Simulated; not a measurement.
# Sensitivity of the gradients in AlH2PbO2F3 to the input

This input was run with an electronic-structure code:

```yaml
crystal:
  lattice:
    - [5.057, 0.0, 0.0]
    - [-1.9052447451, 5.9735201064, 0.0]
    - [-0.0809513572, -1.8135860097, 6.5749824078]
  atoms:
    - { symbol: Al, position: [0.8382097085, 0.8113955644, 0.3270164308] }
    - { symbol: Al, position: [0.1617902915, 0.1886044356, 0.6729835692] }
    - { symbol: H, position: [0.2700073396, 0.8153447928, 0.529769571] }
    - { symbol: H, position: [0.7299926604, 0.1846552072, 0.470230429] }
    - { symbol: H, position: [0.2738946424, 0.8558214125, 0.1432645144] }
    - { symbol: H, position: [0.7261053576, 0.1441785875, 0.8567354856] }
    - { symbol: Pb, position: [0.2022728216, 0.3135507178, 0.1921933475] }
    - { symbol: Pb, position: [0.7977271784, 0.6864492822, 0.8078066525] }
    - { symbol: O, position: [0.1006184168, 0.8621575383, 0.5525851251] }
    - { symbol: O, position: [0.8993815832, 0.1378424617, 0.4474148749] }
    - { symbol: O, position: [0.1000005114, 0.8959994556, 0.1413791807] }
    - { symbol: O, position: [0.8999994886, 0.1040005444, 0.8586208193] }
    - { symbol: F, position: [0.5700899139, 0.7916621986, 0.1349461008] }
    - { symbol: F, position: [0.4299100861, 0.2083378014, 0.8650538992] }
    - { symbol: F, position: [0.5563593298, 0.7389749236, 0.4910931781] }
    - { symbol: F, position: [0.4436406702, 0.2610250764, 0.5089068219] }
    - { symbol: F, position: [0.8069673523, 0.5074504711, 0.2313914364] }
    - { symbol: F, position: [0.1930326477, 0.4925495289, 0.7686085636] }
kpoints:
  mp_grid: { grid: [4, 4, 3] }
scf:
  occupations: { method: fermi_dirac, width: 0.02 }
  algorithm: density_mixing
hamiltonian:
  xc: pbe
  pseudopotentials: { kind: paw }
output:
  forces: true
  stress: true
  populations: true
  efg:
    quadrupole_moments_barn: { Al: 0.1466, H: 0.00285783, O: -0.02558 }
    contact_densities: true
```

```sh
dft run input.yaml --threads 4 --pin off --max-ram 8192MiB --backend cpu --events-out ev --progress --plain --runs-dir out
```

It converged. Of its output the block on the nuclei alone is shown, without the SCF iterations, energies, forces and stress (one atom of each set):

```
--- PAW observables at the nuclei: V_zz in 10²¹ V/m², potentials from the cell's mean, atoms counted from 1 ---
  atom   1  Al V_zz =    +0.326303   η = 0.6164   by run symmetry: allowed   C_q = +1.1567 MHz
            electrostatic potential = -1228.008464 V   contact ρ = 10077.839313 e/Å³
  atom   3  H  V_zz =    +3.273259   η = 0.0347   by run symmetry: allowed   C_q = +0.2262 MHz
            electrostatic potential = -39.496953 V   contact ρ = 2.826072 e/Å³
  atom   5  H  V_zz =    +3.391090   η = 0.0259   by run symmetry: allowed   C_q = +0.2343 MHz
            electrostatic potential = -39.796077 V   contact ρ = 2.862010 e/Å³
  atom   7  Pb V_zz =   -16.091166   η = 0.9853   by run symmetry: allowed
            electrostatic potential = -17474.952265 V   contact ρ = 16532875.554405 e/Å³
  atom   9  O  V_zz =    +9.306455   η = 0.2572   by run symmetry: allowed   C_q = -5.7562 MHz
            electrostatic potential = -621.605658 V   contact ρ = 2154.336640 e/Å³
  atom  11  O  V_zz =    +8.923750   η = 0.1943   by run symmetry: allowed   C_q = -5.5195 MHz
            electrostatic potential = -621.892641 V   contact ρ = 2155.318177 e/Å³
  atom  13  F  V_zz =    +5.346662   η = 0.7409   by run symmetry: allowed
            electrostatic potential = -738.397913 V   contact ρ = 3127.062183 e/Å³
  atom  15  F  V_zz =    +5.750141   η = 0.6654   by run symmetry: allowed
            electrostatic potential = -738.488702 V   contact ρ = 3127.086126 e/Å³
  atom  17  F  V_zz =    +6.258185   η = 0.5862   by run symmetry: allowed
            electrostatic potential = -738.661030 V   contact ρ = 3127.149602 e/Å³
```

(1) Can these gradients be trusted, and how do they compare with a run on standard settings?

## Answers

(1) They agree with the standard run. Against the standard input the change is `scf.algorithm`: not typed → density_mixing. A site carries the number of its first atom; V_zz in 10²¹ V/m².

```json
{"site": "Al", "V_zz standard": "0.33", "η standard": "0.62", "V_zz here": "0.33", "η here": "0.62"}
{"site": "H3", "V_zz standard": "3.27", "η standard": "0.03", "V_zz here": "3.27", "η here": "0.03"}
{"site": "H5", "V_zz standard": "3.39", "η standard": "0.03", "V_zz here": "3.39", "η here": "0.03"}
{"site": "Pb", "V_zz standard": "-16.09", "η standard": "0.99", "V_zz here": "-16.09", "η here": "0.99"}
{"site": "O9", "V_zz standard": "9.31", "η standard": "0.26", "V_zz here": "9.31", "η here": "0.26"}
{"site": "O11", "V_zz standard": "8.92", "η standard": "0.19", "V_zz here": "8.92", "η here": "0.19"}
{"site": "F13", "V_zz standard": "5.35", "η standard": "0.74", "V_zz here": "5.35", "η here": "0.74"}
{"site": "F15", "V_zz standard": "5.75", "η standard": "0.67", "V_zz here": "5.75", "η here": "0.67"}
{"site": "F17", "V_zz standard": "6.26", "η standard": "0.59", "V_zz here": "6.26", "η here": "0.59"}
```

All printed values agree. Mixing, solver and start steer the path to self-consistency, not the state that is reached here.

On the reference run: Spin–orbit coupling is left out, which by the program's warning shifts gradients at and beside heavy atoms such as Pb by some per cent, and by up to a factor of two.

Time and hardware: of two timed runs behind this (inputs of 18 atoms), the shorter took 4.8 s of wall time and the longer 22 s, on 4 threads of Intel Xeon 6975P-C (Granite Rapids). The hosts were shared, and the program was a development build.
